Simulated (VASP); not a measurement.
A run of VASP 6.6.1 is set up as follows.

Contents of INCAR:

```
SYSTEM = CsI
ALGO     = Normal         ! electronic algorithm
EDIFF    = 1E-6           ! SCF threshold, eV
EDIFFG   = -0.001         ! ionic threshold
ENCUT    = 600            ! plane-wave cutoff, eV
GGA      = PS             ! functional
IBRION   = 2              ! ionic algorithm
ISIF     = 3              ! what is computed and relaxed
ISMEAR   = 0              ! smearing method
LASPH    = .True.         ! aspherical terms in the spheres
LCHARG   = .False.        ! write CHGCAR
LREAL    = .False.        ! projectors in reciprocal space
LWAVE    = .False.        ! write WAVECAR
NELM     = 100            ! most SCF steps
NSW      = 80             ! ionic steps
PREC     = Accurate       ! precision mode
SIGMA    = 0.01           ! smearing width, eV
```

KPOINTS

```
k-points
0
Gamma
  6 6 6
  0 0 0
```

The input POSCAR:

```
CsI
1.0
    0.0000000000      3.8187950971      3.8187950971
    3.8187950971      0.0000000000      3.8187950971
    3.8187950971      3.8187950971      0.0000000000
Cs I
1 1
Direct
    0.0000000000      0.0000000000      0.0000000000
    0.5000000000      0.5000000000      0.5000000000
```

Potentials or basis: VASP PAW PBE potentials, release 64 (Cs_sv, I).

Run with:

```bash
$ cat potpaw_PBE.64/Cs_sv/POTCAR potpaw_PBE.64/I/POTCAR > POTCAR
$ mpirun -np 1 vasp_std > vasp.out
```

(1) What does it give for the relaxed cell?

(2) Estimate the band gap on the k mesh.

(3) Estimate the relaxed volume.

(4) Estimate the space group after relaxing (to 0.05 Å).

## Answers

(1) a = 5.407 Å, b = 5.407 Å, c = 5.407 Å, α = 60.00°, β = 60.00°, γ = 60.00°.

(2) 3.89 eV, direct.

(3) 55.89 Å³/atom.

(4) Fm-3m (No. 225).

Caveat: the PAW data sets were made with another functional, which shifts forces and pressure a little; spin-orbit coupling is left out, which moves the levels of the heavy elements.

The PBEsol cell relaxation behind this (2 atoms in its input) took 2.7 min (wall time) on one MPI rank of Intel Xeon Platinum 8259CL (Skylake/Cascade Lake). The host was shared with other jobs, which can slow a run.
